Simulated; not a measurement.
Input, command and steps of a relaxation.

```yaml
crystal:
  lattice:
    - [2.9878072051, 0.0, 0.0]
    - [-1.4939036026, 2.5875169413, 0.0]
    - [0.0, 0.0, 3.0595995988]
  atoms:
    - { symbol: Cr, position: [0.0, 0.0, 0.0], spin: 1.1 }
    - { symbol: B, position: [0.3333333333, 0.6666666667, 0.5] }
    - { symbol: B, position: [0.6666666667, 0.3333333333, 0.5] }
basis:
  ecutwfc: 420
kpoints:
  mp_grid: { grid: [18, 18, 14] }
hamiltonian:
  xc: pbe
scf:
  occupations: { method: gaussian, width: 0.1 }
output:
  forces: true
  stress: true
  eigenvalues: true
  populations: true
  write_density: true
  write_potential: true
  elf: true
  volumetric_format: npy
magnetization:
  spin_polarized: true
relax:
  adjacent_minimum: "off"
  f_tol: 0.01
  max_steps: 30
  cell: { stress_tol: 0.1, fix: [volume] }
```

```bash
dft run input.yaml --threads 1 --pin off --max-ram 2560MiB --backend cpu --events-out ev --progress --plain --runs-dir out
```

Level of theory: DFT PBE, scalar-relativistic, plane waves, PAW.

The volume is held at 1.03 times that of the relaxed cell.

Of 4 frames 3 are shown, positions in Å and forces in eV/Å; the SCF threshold varies from step to step. Steps run on the plane waves of an earlier cell, with a Pulay correction in the pressure. The basis is chosen afresh for the last frame, the zero of the energies, and at times for earlier ones too; energy and pressure step there, also at an unchanged geometry.

```xyz
3
Lattice="2.9878 0.0000 0.0000 -1.4939 2.5875 0.0000 0.0000 0.0000 3.0596" Properties=species:S:1:pos:R:3:forces:R:3 pbc="T T T" step=1 free_energy_over_end_meV_per_atom=0.05 pressure_GPa=-6.48
Cr    0.0000    0.0000    0.0000    0.0000    0.0000    0.0000
B     0.0000    1.7250    1.5298    0.0000    0.0000    0.0000
B     1.4939    0.8625    1.5298    0.0000    0.0000    0.0000
3
Lattice="2.9856 0.0000 0.0000 -1.4928 2.5856 0.0000 0.0000 0.0000 3.0641" Properties=species:S:1:pos:R:3:forces:R:3 pbc="T T T" step=2 free_energy_over_end_meV_per_atom=0.00 pressure_GPa=-6.42
Cr    0.0000    0.0000    0.0000    0.0000    0.0000    0.0000
B     0.0000    1.7237    1.5321    0.0000    0.0000    0.0000
B     1.4928    0.8619    1.5321    0.0000    0.0000    0.0000
3
Lattice="2.9850 0.0000 0.0000 -1.4925 2.5851 0.0000 0.0000 0.0000 3.0654" Properties=species:S:1:pos:R:3:forces:R:3 pbc="T T T" step=4 free_energy_over_end_meV_per_atom=0.00 pressure_GPa=-6.40
Cr    0.0000    0.0000    0.0000    0.0000    0.0000    0.0000
B     0.0000    1.7234    1.5327    0.0000    0.0000    0.0000
B     1.4925    0.8617    1.5327    0.0000    0.0000    0.0000
```

Time: 31 s on 1 thread of Intel(R) Xeon(R) 6975P-C (Granite Rapids), on a shared host, peak memory 0.55 GiB.

Only parallel moments were tried here.